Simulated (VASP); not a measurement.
Wanted: the native input for a VASP 6.6.1 run.

* Task: relaxation of cell and atoms
* Functional: PBEsol
* Potentials or basis: VASP PAW PBE potentials, release 64 (Nb_sv, N)
* Cutoff: 600 eV
* k mesh: 10 × 10 × 6
* Occupations: fermi-dirac, width 0.05 eV
* Spin: no spin polarisation
* Target pressure: 10 GPa
* Further INCAR settings: ALGO = Fast; EDIFF = 1e-06; IBRION = 2; EDIFFG = -0.02; NSW = 40; ISIF = 3
* Target pressure: 10 GPa

The structure of Nb2N lies in POSCAR:

```
Nb2N
1.0
    3.1574200603      0.0000000000      0.0000000000
   -1.5787100301      2.7344059826      0.0000000000
    0.0000000000      0.0000000000      4.8566930000
Nb N
2 1
Direct
    0.3333333333      0.6666666667      0.7475800000
    0.6666666667      0.3333333333      0.2524200000
    0.0000000000      0.0000000000      0.5000000000
```

The cell comes from a database or a generator and needn't be the stable form of this composition.

These files were run (other wordings do the same):

INCAR

```
SYSTEM = Nb2N
PREC     = Accurate       ! precision mode
ENCUT    = 600            ! plane-wave cutoff, eV
EDIFF    = 1E-6           ! SCF threshold, eV
ISMEAR   = -1             ! smearing method
SIGMA    = 0.05           ! smearing width, eV
LREAL    = .False.        ! projectors in reciprocal space
LASPH    = .True.         ! aspherical terms in the spheres
NELM     = 80             ! most SCF steps
ALGO     = Fast           ! electronic algorithm
ISIF     = 3              ! what is computed and relaxed
LWAVE    = .False.        ! write WAVECAR
LCHARG   = .False.        ! write CHGCAR
GGA      = PS             ! functional
IBRION   = 2              ! ionic algorithm
NSW      = 40             ! ionic steps
EDIFFG   = -0.02          ! ionic threshold
PSTRESS  = 100
```

KPOINTS

```
regular mesh
0
Gamma
  10 10 6
  0 0 0
```

Potentials or basis: VASP PAW PBE potentials, release 64 (Nb_sv, N).

Launch:

```bash
$ cat potpaw_PBE.64/Nb_sv/POTCAR potpaw_PBE.64/N/POTCAR > POTCAR
$ mpirun -np 1 vasp_std > vasp.out
```

Results of the run:

```yaml
Relaxed_volume: 12.93 Å³/atom
Relaxed_cell: a = 3.074 Å, b = 3.074 Å, c = 4.741 Å, α = 90.00°, β = 90.00°, γ = 120.00°
Space_group_after_relaxing_to_0.05_Å: P-3m1 (No. 164)
Energy_change_on_relaxing_the_enthalpy_is_what_falls: -6.5 meV/atom
Ionic_steps: 9
Pressure_after_relaxing: 9.9 GPa
Largest_force_after_relaxing: 0.006 eV/Å
Band_gap_on_the_k_mesh: none (metal or under the smearing width)
```

Caveat: the cell is relaxed towards a set pressure, so the enthalpy falls and the energy may rise; the PAW data sets were made with another functional, which shifts forces and pressure a little.

Run time: 23 min on 1 thread of AMD EPYC 7R43 64-Core Processor (Zen 3), on a shared host, peak memory 0.18 GiB.
